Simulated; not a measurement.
# Al2ZnS4: core levels, part 3 of 3

Where do the core levels of Al2ZnS4 lie? The cell is a COD entry. Planned: a relaxation, then the dielectric response, then core holes.

DFT, PBE, plane-wave PAW, default files, scalar-relativistic. Earlier steps stand in the parts before.

## (4) Core holes

File input.yaml:

```yaml
crystal:
  lattice:
    - [0.0, 5.0025, 5.0025]
    - [5.0025, 0.0, 5.0025]
    - [5.0025, 5.0025, 0.0]
  atoms:
    - { symbol: Al, position: [0.625, 0.625, 0.625] }
    - { symbol: Al, position: [0.125, 0.625, 0.625] }
    - { symbol: Al, position: [0.625, 0.625, 0.125] }
    - { symbol: Al, position: [0.625, 0.125, 0.625] }
    - { symbol: Zn, position: [0.0, 0.0, 0.0] }
    - { symbol: Zn, position: [0.25, 0.25, 0.25] }
    - { symbol: S, position: [0.8656278282, 0.8656278282, 0.8656278282] }
    - { symbol: S, position: [0.8468834847, 0.3843721718, 0.3843721718] }
    - { symbol: S, position: [0.8656278282, 0.8656278282, 0.4031165153] }
    - { symbol: S, position: [0.3843721718, 0.8468834847, 0.3843721718] }
    - { symbol: S, position: [0.4031165153, 0.8656278282, 0.8656278282] }
    - { symbol: S, position: [0.3843721718, 0.3843721718, 0.3843721718] }
    - { symbol: S, position: [0.8656278282, 0.4031165153, 0.8656278282] }
    - { symbol: S, position: [0.3843721718, 0.3843721718, 0.8468834847] }
kpoints:
  mp_grid: { grid: [4, 4, 4] }
scf:
  occupations: { method: fixed }
hamiltonian:
  xc: pbe
  pseudopotentials: { kind: paw }
output:
  forces: true
  efg:
    quadrupole_moments_barn: { Al: 0.1466, Zn: 0.122, S: -0.0694 }
    contact_densities: true
  core_levels:
    shells: { Al: "2p", S: "2p", Zn: "2p" }
    counted_from: valence_top
    eps_inf: [6.361, 6.361, 6.361]
    add_spin: false
```

The run is started by

```bash
$ dft run input.yaml --threads 1 --pin off --max-ram 3072MiB --backend cpu --events-out ev --progress --plain --runs-dir out
```

Output:

```text
Warning: RAYON_NUM_THREADS=1 ignored (pool sized by the plan → 1); use --threads N
Engine: dft, aarch64-unknown-linux-gnu
Pseudopotentials: kind: paw
Pseudopotential: Al, paw, valence charge 3, recommended cutoff 420 eV (normal), Al.paw
Pseudopotential: Zn, paw, valence charge 12, recommended cutoff 420 eV (normal), Zn.paw
Pseudopotential: S, paw, valence charge 6, recommended cutoff 420 eV (normal), S.paw
Functional definition: PBE
  parameter kappa = 0.804
  parameter beta = 0.06672455060314922
  exchange = pbe_x(kappa = kappa, mu = beta*pi^2/3)
  correlation = pbe_c(beta = beta)
Crystal: 14 atoms, lattice volume = 250.375 Å³
Basis set: ecut = 420 eV, 4909 PW (Γ), exchange–correlation on 96×96×96 points (8 copies of the dense FFT grid, shifted against one another)
Bands: 56, of which v1, the nominal top of the filled ones, is band 42 counted from 1 (41 counted from 0)
Symmetry: 48 space group operations
Space group: Fd-3m (ITA 227), of the structure as read, at distance tolerance 6.3e-5 Å
k-points: 8 of 64
Non-local potential: Al, projectors of the file, l = 0: 2, l = 1: 2, l = 2: 1
Non-local potential: Zn, projectors of the file, l = 0: 2, l = 1: 2, l = 2: 3, l = 3: 1
Non-local potential: S, projectors of the file, l = 0: 2, l = 1: 2, l = 2: 2
PAW form: soft (Blöchl's): semilocal exchange-correlation on the pseudo side does not see the compensation charge
PAW one-centre angular grid: Al, 110 points (default); XC on 64 Gauss nodes
PAW one-centre angular grid: Zn, 590 points (default); XC on 64 Gauss nodes
PAW one-centre angular grid: S, 110 points (default); XC on 64 Gauss nodes
Initial density: superposition of atomic densities (neutral atoms: chi_scale 0, normalization atom), corrected by the library's trained network
Initial wavefunctions: pseudopotential atomic-orbital guess
Functional: x = pbe(κ = 0.804, μ = 0.2195149727645171), c = pbe(β = 0.06672455060314922)
SCF iter   1: F=—  HF=-16018.909328 eV  |F-HF|=—  |Δ(HF+E_count)|=         —  Δρ=1.14e-3  dr2=2.27e-3  ethr=1.77e-3  ⟨swp⟩=5.1  Hψ=1660  notcnv=0  defer=86
preconditioner: auto → Resta (q_TF=auto, 2.274 Å⁻¹)  ε∞=5.1  [insulator: Δε(μ)=2.503 eV  Ē_g=10.686 eV  n_scr=58 (ndim 8)  ℏωp=21.5 eV  f_vac=0.000  ε∞_Penn≈5.1]
SCF iter   2: F=—  HF=-16018.906942 eV  |F-HF|=—  |Δ(HF+E_count)|=   2.39e-3  Δρ=6.12e-4  dr2=6.29e-4  ethr=2.70e-6  ⟨swp⟩=2.0  Hψ=876  notcnv=0  defer=92
SCF iter   3: F=—  HF=-16018.907574 eV  |F-HF|=—  |Δ(HF+E_count)|=   6.32e-4  Δρ=1.92e-4  dr2=7.05e-5  ethr=7.49e-7  ⟨swp⟩=2.0  Hψ=733  notcnv=0  defer=92
SCF iter   4: F=—  HF=-16018.907746 eV  |F-HF|=—  |Δ(HF+E_count)|=   1.71e-4  Δρ=7.91e-5  dr2=1.09e-5  ethr=8.39e-8  ⟨swp⟩=2.0  Hψ=653  notcnv=0  defer=77
SCF iter   5: F=—  HF=-16018.907744 eV  |F-HF|=—  |Δ(HF+E_count)|=   1.35e-6  Δρ=3.53e-5  dr2=2.09e-6  ethr=1.30e-8  ⟨swp⟩=2.0  Hψ=660  notcnv=0  defer=77
SCF iter   6: F=-16018.907746 eV  HF=-16018.907746 eV  |F-HF|=1.37e-7  |Δ(HF+E_count)|=   1.59e-6  Δρ=7.22e-6  dr2=9.39e-8  ethr=1.19e-10  ⟨swp⟩=16.0  Hψ=3163  notcnv=0
SCF 1 converged in 6 iterations: F = -16018.907746 eV  dr2 = 9.39e-8
── core hole 1/3: 2p of Al 0 ──
── 2p of Al 0: 66.419 eV over the cell without the hole, in 10 iterations ──
── core hole 2/3: 2p of Zn 4 ──
── 2p of Zn 4: 1018.341 eV over the cell without the hole, in 10 iterations ──
── core hole 3/3: 2p of S 6 ──
── 2p of S 6: 154.195 eV over the cell without the hole, in 10 iterations ──
SCF converged after 6 iterations
Free energy (F): -16018.907746 eV
Harris-Foulkes:  -16018.907746 eV  (|F-HF|=1.37e-7)
Internal energy: -16018.907746 eV  (E = F + TS)
E sigma→0 (E₀):  -16018.907746 eV
Fermi energy:    6.145123 eV
--- Per-component energies (eV) ---
  E_band       = 77.180606
  E_kinetic    = 1228.444501
  E_local      = -5072.547021  (includes V_loc(G=0)·N_el)
  E_nonlocal   = 1492.057179
  E_hartree    = 2104.022774
  E_xc         = -1218.704362
  E_vxc        = -931.018507  (∫ρ·V_xc dr)
  E_paw        = -10327.390523  (= ΣΔE_a)
  E_vpaw       = -847.805421  (= ΣTr[D̂ρ^β])
  E_aug_tail   = -0.000725  (compensation charges beyond the density's cutoff)
  E_ewald      = -4224.789570
  E_smearing   = -0.000000  (= −TS)
  E_closure    = -0.000000  (closes the sum)
  Σ components = -16018.907746   (vs F -16018.907746, Δ=0.00e0)
--- Forces (eV/Å), atoms counted from 1 ---
  atom   1  Al     0.00000000    -0.00000000    -0.00000000
  atom   2  Al    -0.00000000    -0.00000000     0.00000000
  atom   3  Al    -0.00000000    -0.00000000     0.00000000
  atom   4  Al    -0.00000000    -0.00000000    -0.00000000
  atom   5  Zn     0.00000000    -0.00000000    -0.00000000
  atom   6  Zn     0.00000000     0.00000000    -0.00000000
  atom   7  S      0.00060275     0.00060275     0.00060275
  atom   8  S     -0.00060275     0.00060275     0.00060275
  atom   9  S     -0.00060275    -0.00060275     0.00060275
  atom  10  S      0.00060275    -0.00060275     0.00060275
  atom  11  S      0.00060275    -0.00060275    -0.00060275
  atom  12  S     -0.00060275    -0.00060275    -0.00060275
  atom  13  S     -0.00060275     0.00060275    -0.00060275
  atom  14  S      0.00060275     0.00060275    -0.00060275
  max |Σ_I F_I| component: 2.54e-17 eV/Å
--- PAW observables at the nuclei: V_zz in 10²¹ V/m², potentials from the cell's mean, atoms counted from 1 ---
  atom   1  Al V_zz =    -0.197303   η = 0.0000   by run symmetry: allowed   C_q = -0.6994 MHz
            electrostatic potential = -1227.462339 V   contact ρ = 10080.882785 e/Å³
  atom   2  Al V_zz =    -0.197303   η = 0.0000   by run symmetry: allowed   C_q = -0.6994 MHz
            electrostatic potential = -1227.462339 V   contact ρ = 10080.882785 e/Å³
  atom   3  Al V_zz =    -0.197303   η = 0.0000   by run symmetry: allowed   C_q = -0.6994 MHz
            electrostatic potential = -1227.462339 V   contact ρ = 10080.882785 e/Å³
  atom   4  Al V_zz =    -0.197303   η = 0.0000   by run symmetry: allowed   C_q = -0.6994 MHz
            electrostatic potential = -1227.462339 V   contact ρ = 10080.882785 e/Å³
  atom   5  Zn V_zz =    +0.000000   η = 0.0000   by run symmetry: forbidden   C_q = +0.0000 MHz
            electrostatic potential = -3941.758634 V   contact ρ = 166603.725270 e/Å³
  atom   6  Zn V_zz =    +0.000000   η = 0.0000   by run symmetry: forbidden   C_q = +0.0000 MHz
            electrostatic potential = -3941.758634 V   contact ρ = 166603.725270 e/Å³
  atom   7  S  V_zz =    +3.092102   η = 0.0000   by run symmetry: allowed   C_q = -5.1888 MHz
            electrostatic potential = -1633.766661 V   contact ρ = 19765.208601 e/Å³
  atom   8  S  V_zz =    +3.092102   η = 0.0000   by run symmetry: allowed   C_q = -5.1888 MHz
            electrostatic potential = -1633.766661 V   contact ρ = 19765.208601 e/Å³
  atom   9  S  V_zz =    +3.092102   η = 0.0000   by run symmetry: allowed   C_q = -5.1888 MHz
            electrostatic potential = -1633.766661 V   contact ρ = 19765.208601 e/Å³
  atom  10  S  V_zz =    +3.092102   η = 0.0000   by run symmetry: allowed   C_q = -5.1888 MHz
            electrostatic potential = -1633.766661 V   contact ρ = 19765.208601 e/Å³
  atom  11  S  V_zz =    +3.092102   η = 0.0000   by run symmetry: allowed   C_q = -5.1888 MHz
            electrostatic potential = -1633.766661 V   contact ρ = 19765.208601 e/Å³
  atom  12  S  V_zz =    +3.092102   η = 0.0000   by run symmetry: allowed   C_q = -5.1888 MHz
            electrostatic potential = -1633.766661 V   contact ρ = 19765.208601 e/Å³
  atom  13  S  V_zz =    +3.092102   η = 0.0000   by run symmetry: allowed   C_q = -5.1888 MHz
            electrostatic potential = -1633.766661 V   contact ρ = 19765.208601 e/Å³
  atom  14  S  V_zz =    +3.092102   η = 0.0000   by run symmetry: allowed   C_q = -5.1888 MHz
            electrostatic potential = -1633.766661 V   contact ρ = 19765.208601 e/Å³
--- Band table (eV; the first three rows and the last of 8) ---
  k-point 0: bands = ["-7.6659", "-6.1567", "-5.7439", "-5.7439", "-5.7439", "-5.3253", "-5.3253", "-5.3253", "-0.3457", "0.0562", "0.0562", "0.0562", "0.0817", "0.0817", "0.1461", "0.1461", "0.1461", "0.2592", "0.2616", "0.2616", "0.3048", "0.3048", "0.3048", "1.6931", "1.6931", "3.6518", "3.6518", "3.6518", "4.2499", "4.2499", "4.2499", "5.3747", "5.3747", "5.3747", "5.4200", "5.4200", "5.7477", "5.7477", "5.7477", "6.1451", "6.1451", "6.1451", "8.6593", "8.6593", "8.6593", "8.7298", "9.1593", "9.8669", "11.1744", "11.1744", "11.1744", "11.2895", "11.2895", "12.1310", "12.1310", "12.1310"]
  k-point 1: bands = ["-7.5052", "-6.3394", "-5.8794", "-5.6985", "-5.6985", "-5.3973", "-5.3973", "-5.3418", "-0.2559", "-0.0892", "-0.0364", "-0.0364", "0.1096", "0.1096", "0.1701", "0.1805", "0.1805", "0.2545", "0.2545", "0.5871", "0.5871", "0.7485", "1.0623", "1.8717", "1.8717", "3.0539", "3.4585", "3.4585", "4.0119", "4.0119", "4.3556", "4.4247", "4.9634", "4.9884", "4.9884", "5.2302", "5.2302", "5.5618", "5.6517", "5.6517", "6.0719", "6.0719", "8.9645", "9.2469", "9.2469", "9.8132", "9.8620", "10.5137", "11.4050", "11.6985", "11.6985", "11.8317", "11.8317", "12.0799", "12.4798", "12.4798"]
  k-point 2: bands = ["-7.2170", "-6.7227", "-5.8986", "-5.6068", "-5.6068", "-5.5151", "-5.5151", "-5.3902", "-0.2234", "-0.1571", "-0.0623", "-0.0623", "0.0944", "0.0944", "0.2157", "0.2157", "0.2427", "0.2427", "0.6548", "0.9000", "0.9733", "0.9733", "1.8959", "1.8959", "2.4875", "2.6050", "3.0833", "3.4995", "3.4995", "3.6208", "3.6208", "3.6728", "4.5001", "4.7705", "4.7705", "4.7812", "4.7812", "5.3413", "5.8438", "5.8438", "5.8594", "5.8594", "9.5958", "9.7638", "9.9926", "9.9926", "10.6677", "10.7735", "11.0615", "11.0615", "12.5231", "12.7673", "12.9751", "12.9751", "13.1865", "13.1865"]
  k-point 7: bands = ["-6.8658", "-6.8658", "-6.0941", "-6.0941", "-5.4636", "-5.4636", "-5.3795", "-5.3795", "-0.2121", "-0.2121", "0.0221", "0.0221", "0.0822", "0.0822", "0.2124", "0.2124", "0.2151", "0.2151", "0.8437", "0.8437", "1.9266", "1.9266", "2.1624", "2.1624", "2.4040", "2.4040", "2.7198", "2.7198", "2.8458", "2.8458", "4.0328", "4.0328", "4.4633", "4.4633", "4.6108", "4.6108", "4.7869", "4.7869", "5.3546", "5.3546", "5.6414", "5.6414", "10.6329", "10.6329", "10.9608", "10.9608", "11.4518", "11.4518", "11.7214", "11.7214", "12.7964", "12.7964", "12.9786", "12.9786", "13.0379", "13.0379"]
--- Core levels from the valence top (as output.core_levels.counted_from types it; a hole's nearest image at 7.1 Å) ---
  the holes have no spin, as output.core_levels.add_spin types it
  atom         alike  shell      binding/eV   shift/eV difference/eV images/eV   SCF
  Al 0             4     2p          73.188     +0.000        66.419    +0.519    10
  Zn 4             2     2p        1025.190     +0.000      1018.341    +0.519    10
  S 6              8     2p         160.983     +0.000       154.195    +0.519    10
  the dataset of Al with a 2p hole: scattering error 0.001 eV (0.004 eV in the local channel); free atom: scalar-relativistic, large and small components
  the two lines of Al's 2p: 2p1/2 +0.276 eV and 2p3/2 -0.138 eV off its levels, 1 : 2 in strength
  the dataset of Zn with a 2p hole: scattering error 0.008 eV; free atom: scalar-relativistic, large and small components
  the two lines of Zn's 2p: 2p1/2 +15.578 eV and 2p3/2 -7.789 eV off its levels, 1 : 2 in strength
  the dataset of S with a 2p hole: scattering error 0.001 eV (0.001 eV in the local channel); free atom: scalar-relativistic, large and small components
  the two lines of S's 2p: 2p1/2 +0.804 eV and 2p3/2 -0.402 eV off its levels, 1 : 2 in strength
  Al 0 2p: small_cell
  Zn 4 2p: small_cell
  S 6 2p: small_cell
  the highest filled level without a hole stands at 6.1451 eV, at the point (0.0000, 0.0000, 0.0000)
  Al 0 2p: the alignment adds +0.1052 eV (standard deviation 0.0640 over 7 far atoms)
  Zn 4 2p: the alignment adds +0.1850 eV (standard deviation 0.1406 over 9 far atoms)
  S 6 2p: the alignment adds +0.1237 eV (standard deviation 0.1036 over 6 far atoms)
  a level is its difference with the images' term at an eps_inf of 6.361, the alignment and the highest filled level
```

Run time: 52 s. Hardware: 1 thread of Arm Neoverse V2, shared host; peak memory 0.58 GiB.

The levels, counted from the valence-band top:

```csv
atom,shell,alike,"binding, weighted centre (eV)",shift (eV),image term (eV),lines (eV)
Al 1,2p,4,73.19,+0.00,0.52,"2p1/2 73.46, 2p3/2 73.05"
Zn 5,2p,2,1025.19,+0.00,0.52,"2p1/2 1040.77, 2p3/2 1017.40"
S 7,2p,8,160.98,+0.00,0.52,"2p1/2 161.79, 2p3/2 160.58"
```

Atoms are counted from 1 here and from 0 in the log's table.

Simulated Al 2p line (Gaussians 0.5 eV wide):

binding energy (eV), intensity and a bar:
```
    70.55          0 
    70.84          0 
    71.11          0 
    71.40          0 
    71.69          0 
    71.98          0 
    72.25          0 
    72.54          5 ##
    72.83         55 #################
    73.12         99 ##############################
    73.39         68 #####################
    73.68         28 #########
    73.97          3 #
    74.26          0 
    74.53          0 
    74.82          0 
    75.11          0 
    75.40          0 
    75.67          0 
    75.96          0
```

## (5) Summary of results

What follows sums up all 3 parts.

| quantity | value |
| --- | --- |
| ε∞, principal values | 6.36, 6.36, 6.36 |
| Al 2p binding energy (weighted centre of the two lines) | 73.19 eV; offsets 2p1/2 +0.28 eV, 2p3/2 -0.14 eV |
| Zn 2p binding energy (weighted centre of the two lines) | 1025.19 eV; offsets 2p1/2 +15.58 eV, 2p3/2 -7.79 eV |
| S 2p binding energy (weighted centre of the two lines) | 160.98 eV; offsets 2p1/2 +0.80 eV, 2p3/2 -0.40 eV |
| state (step 2) | gap on the mesh 2.49 eV, largest force 0.001 eV/Å, pressure 2.2 GPa |
| V_zz by site, step 2 (10²¹ V/m²) | Al -0.20, Zn 0.00, S 3.10 |
| largest C_Q in size, step 2 | 5.20 MHz, ³³S at S |

In words: The electronic dielectric constant averages 6.4. The levels are counted from the valence top. Absolute values at this level can be off by an eV or more. Multiplets and satellites aren't calculated. A hole's nearest image is 7.1 Å away in this 14-atom cell. The program doubts some values: the cell is too small to check the potential alignment (Al, Zn, S). Site S (1 Zn at 2.33 Å, 3 Al at 2.41 Å) carries the largest gradient. At Zn the site symmetry forces it to zero.
